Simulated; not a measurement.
# ZnGa2Te4: the band gap up the ladder of functionals

One table from this session's results is given with a row withheld; the runs are named, their logs left out.

Program: an electronic-structure code. PAW datasets, plane waves. The values are computed, spin-unpolarised, and not measurements.

**The cell**

The cell was relaxed beforehand with r2SCAN.

Space group I-4 (No. 82), tetragonal; a = 6.017 Å, c = 11.901 Å in the conventional setting, 30.78 Å³ an atom. Near Zn stand 4 Te at 2.66 Å; near Ga stand 4 Te at 2.64 Å; near Te stand 2 Ga at 2.64 Å and 1 Zn at 2.66 Å.

Coordinates:

```
CELL_PARAMETERS angstrom
-3.00851 3.00851 5.95074
3.00851 -3.00851 5.95074
3.00851 3.00851 -5.95074
ATOMIC_POSITIONS crystal
Zn 0.00000 0.00000 0.00000
Ga 0.50000 0.50000 0.00000
Ga 0.25000 0.75000 0.50000
Te 0.39754 0.89439 0.02689
Te 0.10561 0.13250 0.50315
Te 0.62935 0.60246 0.49685
Te 0.86750 0.37065 0.97311
```

Set-up of the first run:

File input.yaml:

```yaml
crystal:
  lattice:
    - [-3.0085083002, 3.0085083002, 5.95073634]
    - [3.0085083002, -3.0085083002, 5.95073634]
    - [3.0085083002, 3.0085083002, -5.95073634]
  atoms:
    - { symbol: Zn, position: [0.0, 0.0, 0.0] }
    - { symbol: Ga, position: [0.5, 0.5, 0.0] }
    - { symbol: Ga, position: [0.25, 0.75, 0.5] }
    - { symbol: Te, position: [0.3975415709, 0.8943933037, 0.0268919649] }
    - { symbol: Te, position: [0.1056066963, 0.1324986612, 0.5031482672] }
    - { symbol: Te, position: [0.629350394, 0.6024584291, 0.4968517328] }
    - { symbol: Te, position: [0.8675013388, 0.370649606, 0.9731080351] }
kpoints:
  mp_grid: { grid: [6, 6, 6] }
  band_path:
    path:
      - [[0.0, 0.0, 0.0], [-2.313608841903e-18, 3.006918445753e-17, 0.5], [0.25, 0.25, 0.25], [3.857941761076e-17, 0.5, 3.209957531065e-17], [0.0, 0.0, 0.0], [0.5, 0.5, -0.5], [0.3139000238079, 0.6860999761921, -0.3139000238079]]
      - [[-0.3139000238079, 0.3139000238079, 0.3139000238079], [0.0, 0.0, 0.0]]
      - [[-2.313608841903e-18, 3.006918445753e-17, 0.5], [-0.1278000476159, 0.1278000476159, 0.5]]
      - [[0.5, 0.5, -0.1278000476159], [0.5, 0.5, -0.5]]
    npoints: 10
hamiltonian:
  xc: pbe
scf:
  occupations: { method: fermi_dirac, width: 0.02 }
  n_extra_bands: 5
output:
  forces: true
  stress: true
  eigenvalues: true
  write_density: true
  write_potential: true
  elf: true
  volumetric_format: npy
```

Started as:

```console
$ dft run input.yaml --threads 4 --pin off --max-ram 5529MiB --backend cpu --events-out ev --progress --plain --runs-dir out
```

Steps of the session up to this table: PBE bands along the symmetry lines; r2SCAN at the same geometry; Single point with HSE06; Single point with PBE+SOC; PBE0 at the same geometry.

One of the session's tables, all rows but one given; the rest of the session is left out.

| level | gap (eV) |
| --- | --- |
| PBE | ? |
| r2SCAN | 1.49 |
| HSE06 | 1.89 |
| PBE+SOC | 0.85 |
| PBE0 | 2.51 |

Q: Estimate the row for PBE from the others.

**Answer.** gap (eV): 1.14. In the column «gap (eV)» it lies between PBE+SOC (0.85) and r2SCAN (1.49).

Meshes: PBE 6×6×6, r2SCAN 6×6×6, HSE06 4×4×4, PBE+SOC 6×6×6, PBE0 4×4×4

PBE reaches 60 % of the HSE06 value, and r2SCAN 79 %. PBE0 lies 0.62 eV above HSE06, which differs from it by screening the long-range exchange. The levels disagree on whether the gap is direct.

To keep in mind: Warnings in the runs' records: stress exchange threshold loose, stress scf threshold loose.

Run times: 5 timed runs behind this (inputs of 7 atoms) needed 25 s to 4.8 min of wall time each (median 1.9 min), on 4 threads of Arm Neoverse V2. Among them: PBE band structure, 25 s; r2SCAN single point, 27 s; PBE0 single point, 4.7 min; HSE06 single point, 4.8 min. This isn't a like-for-like benchmark. The hosts were shared with other jobs. The program was a development build.
